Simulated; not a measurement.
**BaO: how the energy converges with the cutoff**

BaO, P6_3mc, a = 4.361 Å, c = 6.606 Å. This isn't the usual stable structure of the compound. The program: PBE, PAW, cutoff varied, Γ-centred 9×9×4 mesh on 4 atoms, Gaussian smearing 0.02 eV; no spin polarisation. Single points at one geometry, the cutoff alone changed; ΔE is the energy at zero smearing over the run at 600 eV (runs within 0.3 meV/atom of it are left out). The runs up to 350 eV lie under the cutoff recommended for these PAW datasets.

| cutoff (eV) | ΔE (meV/atom) |
| --- | --- |
| 200 | 3426.10 |
| 250 | 961.29 |
| 300 | 227.55 |
| 350 | 46.77 |
| 420 | ? |

**Question.** Assume ΔE falls exponentially with the cutoff, fit y = ln ΔE against x, the cutoff in eV, to the other rows, and predict the missing value.

**Answer.** y = 8.139, 6.868, 5.427, 3.845. Means x = 275.0, y = 6.0697; Σ(Δx)² = 12500, ΣΔxΔy = -358.1; the slope is their ratio. y = 13.95 − 0.02865 x, a factor of ten per 80 eV. At 420 eV this gives ΔE = 6.80 meV/atom. The run gave 2.90, a ratio of 2.34. Between neighbouring rows the decay runs from a factor of ten per 58 eV to one per 91 eV, so one exponential is only a rough guide.

Cost: 7 of the runs behind this (PBE single point; inputs of 4 atoms) took 0.91 to 2.9 s of wall time each (median 1.6 s), on 2 threads (processor not recorded). The program was a development build.
